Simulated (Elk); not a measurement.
**GdAl (Pm-3m): Fourier components of the computed spin density**

```xyz
2
Lattice="3.6280 0.0000 0.0000 0.0000 3.6280 0.0000 0.0000 0.0000 3.6280" Properties=species:S:1:pos:R:3 pbc="T T T"
Gd    0.0000    0.0000    0.0000
Al    1.8140    1.8140    1.8140
```

Geometry: a structure from the Materials Project; nothing is relaxed.

Functional, mesh and filling: LDA, 8×8×8 k mesh, Fermi–Dirac smearing of 0.05 eV. Elk is version 11.2.3 with local patches, all-electron APW+lo. Site moments are integrated in spheres about the atoms. Seed fields start moments on Gd1↑. DFT+U: U = 6.5 eV, J = 0.5 eV on Gd f.

Site moments (μB): Gd1 7.12, Al2 -0.04. Cell moment 7.14 μB.

F_M is the Fourier component of the spin density over the cell (no orbital part, no thermal factor), F_c that of the electron density; indices refer to the reciprocal vectors of the cell shown.

| h k l | equivalent reflections | sin θ/λ (1/Å) | size of F_M (μB/cell) | size of F_c (e/cell) |
| --- | --- | --- | --- | --- |
| 0 0 0 | 1 | 0.000 | 7.143 | ? |
| 0 -1 0 | 6 | 0.138 | 6.289 | 46.45 |
| -1 0 1 | 12 | 0.195 | 5.478 | 62.00 |
| 1 1 1 | 8 | 0.239 | 4.865 | 41.42 |
| 0 0 -2 | 6 | 0.276 | 4.395 | 55.61 |
| -1 0 -2 | 24 | 0.308 | 3.945 | 37.65 |
| -1 1 -2 | 24 | 0.338 | 3.561 | 51.04 |
| 2 2 0 | 12 | 0.390 | ? | 47.53 |
| 2 -2 1 | 24 | 0.413 | 2.667 | 32.84 |
| 0 0 3 | 6 | 0.413 | 2.683 | 32.86 |
| -3 1 0 | 24 | 0.436 | ? | 44.71 |
| -1 -1 -3 | 24 | 0.457 | 2.235 | 31.21 |
| 2 -2 -2 | 8 | 0.477 | 2.040 | 42.31 |
| -2 -3 0 | 24 | 0.497 | 1.878 | 29.85 |
| -2 1 3 | 48 | 0.516 | 1.721 | 40.28 |
| 4 0 0 | 6 | 0.551 | 1.458 | 38.50 |
| 3 2 -2 | 24 | 0.568 | 1.342 | 27.69 |
| -4 0 -1 | 24 | 0.568 | 1.346 | 27.70 |
| 1 -4 -1 | 24 | 0.585 | 1.234 | 36.91 |
| 0 -3 3 | 12 | 0.585 | 1.234 | 36.91 |
| -3 3 -1 | 24 | 0.601 | 1.141 | 26.80 |
| 0 4 2 | 24 | 0.616 | 1.048 | 35.49 |
| 4 2 1 | 48 | 0.632 | 0.970 | 25.99 |
| -3 2 -3 | 24 | 0.646 | 0.889 | 34.20 |
| 4 -2 2 | 24 | 0.675 | 0.754 | 33.04 |
| -3 -4 0 | 24 | 0.689 | 0.698 | 24.57 |

Q: Give the missing entry: row "0 0 0", column "size of F_c (e/cell)".

A: 77.00.

Q: What belongs in the row "2 2 0", column "size of F_M (μB/cell)"?

A: 2.934.

Q: Fill in "size of F_M (μB/cell)" for the row "-3 1 0".

A: 2.445.

Q: One atom carries nearly all of the moment. What form factor |F_M|/|F_M(000)| does (1 1 1) give?

A: 0.68 at sin θ/λ = 0.239 1/Å.

Elk makes no search for lower states. Spin–orbit coupling is left out although heavy atoms are present. With open f shells a run can end in a state that isn't the lowest. These are results for the start and cell typed. The real compound can order otherwise, in a larger cell, or not at all, since semilocal functionals at zero temperature often overstate magnetism.

Cost: the Elk run behind this (2 atoms in its input) needed 35 s of wall time on 2 threads of Arm Neoverse V1. Command: `OMP_NUM_THREADS=2 elk`. The host was shared with other jobs.
